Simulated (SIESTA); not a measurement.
Set up this calculation in SIESTA 5.4.2, as the native input.

* Task: relaxation of cell and atoms
* Functional: PBE
* Potentials or basis: PseudoDojo 0.4 standard (PBE files)
* Basis: TZP (energy shift 0.01 Ry)
* Grid cutoff: 800 Ry
* Energy shift: 0.01 Ry
* k mesh: 8 × 8 × 4
* Occupations: fermi-dirac, width 0.05 eV
* Spin: no spin polarisation
* optimiser: Broyden
* force tolerance: 0.02 eV/Å

GaAs:

```xyz
4
Lattice="3.9936 0.0000 0.0000 -1.9968 3.4586 0.0000 0.0000 0.0000 6.5861" Properties=species:S:1:pos:R:3 pbc="T T T"
As    1.9968    1.1529    5.7564
As    0.0000    2.3057    2.4633
Ga    1.9968    1.1529    3.2929
Ga    0.0000    2.3057    6.5860
```

Measurements of this composition are mostly on another form, of space group No. 216.

The input as run:

GaAs.fdf

```
SystemName                      GaAs
SystemLabel                     GaAs
NumberOfSpecies                 2
NumberOfAtoms                   4
%block ChemicalSpeciesLabel
  1  33 As
  2  31 Ga
%endblock ChemicalSpeciesLabel

LatticeConstant                 1.0 Ang
%block LatticeVectors
     3.9935904432     0.0000000000     0.0000000000
    -1.9967952216     3.4585507761     0.0000000000
     0.0000000000     0.0000000000     6.5861091900
%endblock LatticeVectors
AtomicCoordinatesFormat         Fractional
%block AtomicCoordinatesAndAtomicSpecies
     0.6666666667     0.3333333333     0.8740159000  1  As
     0.3333333333     0.6666666667     0.3740159000  1  As
     0.6666666667     0.3333333333     0.4999841000  2  Ga
     0.3333333333     0.6666666667     0.9999841000  2  Ga
%endblock AtomicCoordinatesAndAtomicSpecies

%block kgrid.MonkhorstPack
    8   0   0  0.0
    0   8   0  0.0
    0   0   4  0.0
%endblock kgrid.MonkhorstPack
XC.Functional                   GGA
XC.Authors                      PBE
PAO.BasisSize                   TZP
PAO.EnergyShift                 0.01 Ry
Mesh.Cutoff                     800 Ry
OccupationFunction              FD
ElectronicTemperature           0.05 eV
MaxSCFIterations                120
SCF.MustConverge                false
SCF.Mixer.Method                Pulay
SCF.Mixer.Weight                0.25
SCF.Mixer.History               8
SCF.DM.Tolerance                5.0e-05
SCF.H.Tolerance                 1.0e-03 eV
WriteForces                     true
Charge.Mulliken                 end
MD.TypeOfRun                    Broyden
MD.Steps                        40
MD.MaxForceTol                  0.02 eV/Ang
MD.MaxDispl                     0.1 Ang
WriteCoorStep                   true
AtomCoorFormatOut               Fractional
MD.VariableCell                 true
MD.MaxStressTol                 0.1 GPa
```

Potentials or basis: PseudoDojo 0.4 standard (PBE files), TZP (energy shift 0.01 Ry).

The run is started by

```bash
$ siesta < GaAs.fdf > GaAs.out 2>&1
```

It gave:

| Quantity | Value |
| --- | --- |
| Relaxed volume | 23.90 Å³/atom |
| Relaxed cell | a = 4.066 Å, b = 4.066 Å, c = 6.676 Å, α = 90.00°, β = 90.00°, γ = 120.01° |
| Space group after relaxing (to 0.05 Å) | P6_3mc (No. 186) |
| Energy gained by relaxing | 9.1 meV/atom |
| Ionic steps | 7 |
| Pressure after relaxing | 0.0 GPa |
| Band gap on the k mesh | 0.16 eV, direct |

Caveat: semicore shells carry a single zeta, which can move pressures by several GPa and volumes by a few percent; the basis of atomic orbitals isn't converged, which shifts pressures, moduli and gaps.

Run time: 6.1 min on 1 thread of Arm Neoverse V2 (shared host), peak memory 0.49 GiB.
